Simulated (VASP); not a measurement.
Runs of VASP 6.6.1 on SrSi3Au. It takes space group I4mm (No. 107, tetragonal). Conventional cell: a = 4.428 Å, b = 4.428 Å, c = 9.910 Å, α = 90.00°, β = 90.00°, γ = 90.00°. Au (site symmetry 4mm) has 5 Si at 2.52 to 2.53 Å as nearest neighbours. Sr (site symmetry 4mm) is surrounded by 13 Si at 3.27 to 3.76 Å and 5 Au at 3.40 to 3.63 Å. Si (site symmetry 2mm) is surrounded by 2 Au at 2.53 Å and 2 Si at 2.53 Å. Si (site symmetry 4mm) has 1 Au at 2.52 Å and 4 Si at 2.53 Å as nearest neighbours. The cell is a database's computed one.

```csv
level,gap on the mesh (eV),pressure (GPa),relaxed volume (Å³/atom),largest force (eV/Å)
PBEsol+rVV10,none,0.0,(b),0.01
PBEsol+D4,none,0.0,18.66,0.02
RPBE+D3,none,0.0,(a),0.02
RPBE+D4,none,-0.1,18.91,0.01
RPBE+D3(BJ),none,0.0,15.85,0.01
```

Alike in all rows: task relaxation of cell and atoms; potentials or basis VASP PAW PBE potentials, release 64 (Au, Sr_sv, Si); no spin polarisation; cell relaxed; k mesh 9 × 9 × 9; cutoff (eV) 600; smearing fermi-dirac 0.05 eV.

Task: Fill in the values left out.

Result: (a) 19.46; (b) 18.94.

Caveats: the PAW data sets were made with another functional, which shifts forces and pressure a little; pairwise dispersion overbinds metals, which lowers pressure and volume; the volume moved by over 15 % at a fixed basis, so the end points are rough (some runs).

A k mesh can miss the band edges, and the runs leave out spin-orbit coupling on Au, Sr.

A gap of «none» marks a metal or a gap under the smearing width.

Runs at the PBE level aren't shown here.

Timing: 5 timed runs behind this (inputs of 5 atoms) needed 14 to 47 min of wall time each (median 21 min), on one MPI rank of Intel Xeon Platinum 8259CL (Skylake/Cascade Lake). Of these: PBEsol+D4 cell relaxation, 14 min; RPBE+D3 cell relaxation, 15 min; RPBE+D4 cell relaxation, 21 min; RPBE+D3(BJ) cell relaxation, 42 min. Launch command: `mpirun -np 1 vasp_std > vasp.out`. Each time covers all that its run computed. The hosts were shared with other jobs, which can slow a run.
